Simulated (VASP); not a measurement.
Write the native input for VASP 6.6.1 that does the following.

| Item | Value |
| --- | --- |
| Task | single point |
| Functional | PBEsol |
| Potentials or basis | VASP PAW PBE potentials, release 64 (Fe, Ba_sv, O) |
| Cutoff | 450 eV |
| k mesh | 6 × 6 × 4 |
| Occupations | gaussian, width 0.05 eV |
| Spin | collinear spin, ferromagnetic start |
| Starting moments | [4.0, 4.0, 0.0, 0.0, 0.0, 0.0, 0.0, 0.0, 0.0, 0.0] μB |
| Hubbard terms | Fe d U = 6 eV |
| Further INCAR settings | ALGO = Normal; EDIFF = 1e-06; NBANDS = 51 |

The structure of BaFeO3 lies in POSCAR:

```
BaFeO3
1.0
    4.0199998300      0.0000000000      0.0000000000
    0.0000000000      4.0199998300      4.0199998300
    0.0000000000      0.0000000000      8.0399996600
Fe Ba O
2 2 6
Direct
    0.5000000000      0.5000000000      0.0000000000
    0.5000000000      0.5000000000      0.5000000000
    0.0000000000      0.0000000000      0.0000000000
    0.0000000000      0.0000000000      0.5000000000
    0.5000000000      0.5000000000      0.7500000000
    0.0000000000      0.5000000000      0.0000000000
    0.5000000000      0.0000000000      0.2500000000
    0.5000000000      0.5000000000      0.2500000000
    0.0000000000      0.5000000000      0.5000000000
    0.5000000000      0.0000000000      0.7500000000
```

The input as run:

INCAR

```
SYSTEM = BaFeO3
  ALGO = Normal
  EDIFF = 1E-6
  ENCUT = 450
  GGA = PS
  ISIF = 2
  ISMEAR = 0
  ISPIN = 2
  LASPH = .TRUE.
  LCHARG = .FALSE.
  LDAU = .TRUE.
  LDAUJ = 0 0 0
  LDAUL = 2 -1 -1
  LDAUPRINT = 1
  LDAUTYPE = 2
  LDAUU = 6 0 0
  LMAXMIX = 4
  LORBIT = 11
  LREAL = .FALSE.
  LWAVE = .FALSE.
  MAGMOM = 4 4 0 0 0 0 0 0 0 0
  NBANDS = 51
  NELM = 150
  PREC = Accurate
  SIGMA = 0.05
```

KPOINTS

```
k-points
0
G
  6 6 4
  0 0 0
```

Potentials or basis: VASP PAW PBE potentials, release 64 (Fe, Ba_sv, O).

Launch:

```console
$ cat potpaw_PBE.64/Fe/POTCAR potpaw_PBE.64/Ba_sv/POTCAR potpaw_PBE.64/O/POTCAR > POTCAR
$ mpirun -np 1 vasp_std > vasp.out
```

It gave:

| Quantity | Value |
| --- | --- |
| Band gap on the k mesh | none (metal or under the smearing width) |
| Net moment | 9.26 μB per cell |
| Site moments | Fe +4.17; Ba +0.00; O +0.13, +0.12 μB |
| Valence electrons inside the program's atomic spheres | Fe 6.75; Ba 7.95; O 4.95 |

Caveat: only a ferromagnetic start was run, and an antiferromagnetic order may lie lower in energy.

It took 14 min on 1 thread of Intel(R) Xeon(R) 6975P-C (Granite Rapids), with other jobs on the host, peak memory 0.54 GiB.
